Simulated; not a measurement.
Tl:

```
CELL_PARAMETERS angstrom
3.45600 0.00000 0.00000
-1.72800 2.99298 0.00000
0.00000 0.00000 5.52500
ATOMIC_POSITIONS crystal
Tl 0.66667 0.33333 0.75000
Tl 0.33333 0.66667 0.25000
```

Base run:

```yaml
Program: an electronic-structure code
Functional: PBE
Potentials_or_basis: all-electron LAPW, scalar-relativistic
Cutoff: 167 eV
Density_cutoff: 668 eV
Basis_error_allowed: 0.001 eV/atom
k_mesh: 9 × 9 × 5
Occupations: fermi-dirac, width 0.05 eV
Spin: no spin polarisation
```

Its results: pressure 3.4 GPa.

**Question.** After a change of settings the same cell gave: pressure 2.1 GPa. Which change was it?
A. functional from PBE to RPBE
B. functional from PBE to BLYP
C. functional from PBE to r2SCAN
D. functional from PBE to PBEsol; occupations from fermi-dirac, width 0.05 eV to gaussian, width 0.02 eV

**Answer.** C.

Not every run made on this cell is shown here.

Run times: 12 timed runs behind this (inputs of 2 atoms) needed 9.8 to 51 s of wall time each (median 18 s), on one thread of various AMD EPYC, Arm Neoverse and Intel Xeon processors. The hosts were shared, so the times are rough. The program was a development build.
